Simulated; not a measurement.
AlH₃: Al-27 NMR of the central transition

Cell: a structure deposited in the COD whose atoms were relaxed with PBE, the cell held.

Space group Pnnm (No. 58); a = 5.3806, b = 7.3555, c = 5.7751 Å.

| site | Wyckoff | site symmetry | x | y | z |
| --- | --- | --- | --- | --- | --- |
| Al1 | 2b | ..2/m | 0.0000 | 0.0000 | 0.5000 |
| Al3 | 4g | ..m | 0.7889 | 0.0865 | 0.0000 |
| H7 | 2d | ..2/m | 0.0000 | 0.5000 | 0.5000 |
| H9 | 8h | 1 | 0.7966 | 0.0861 | 0.2988 |
| H17 | 4g | ..m | 0.1009 | 0.1394 | 0.0000 |
| H21 | 4g | ..m | 0.6787 | 0.3025 | 0.0000 |

One atom of each set is listed.

All values are calculated (DFT, PBE, plane waves and PAW, scalar-relativistic, 420 eV cutoff, Γ-centred 5×4×5 k-points, Fermi–Dirac smearing 0.02 eV), not measured.

Al-27 has I = 5/2 and Q = 146.6 mb (Pyykkö 2018); at 28.2 T its Larmor frequency is ν₀ = 313.1 MHz. Only the quadrupole interaction is simulated: positions count from each site's isotropic chemical shift, and J coupling is left out, as are shift anisotropy and dipolar coupling, which fast spinning averages.

Question: Give C_Q, η, the quadrupolar product P_Q = |C_Q|(1 + η²/3)^½, the second-order isotropic shift and the breadth of the pattern (fast magic-angle spinning) for each Al site.

Answer: 

| site | first shell | C_Q (MHz) | η | P_Q (MHz) | δ_QIS (ppm) | breadth (kHz) |
| --- | --- | --- | --- | --- | --- | --- |
| Al1 | 6 H at 1.72–1.74 Å | 3.36 | 0.06 | 3.36 | -0.693 | 0.474 |
| Al3 | 6 H at 1.68–1.76 Å | -2.67 | 0.70 | 2.88 | -0.508 | 0.365 |

δ_QIS = −(ν_Q²/30ν₀²)[I(I+1) − 3/4](1 + η²/3) × 10⁶ ppm with ν_Q = 3|C_Q|/[2I(2I−1)]; it falls as 1/B₀² in ppm, and the breadth as 1/B₀ in kHz.

Time and hardware: the run behind this (24 atoms in its input) took 40 s on one thread of Intel Xeon 6975P-C (Granite Rapids). Launch command: `dft run input.yaml --threads 1 --pin off --max-ram 2560MiB --backend cpu --events-out ev --progress --plain --runs-dir out`. The host was shared, so the time is rough. The program was a development build.
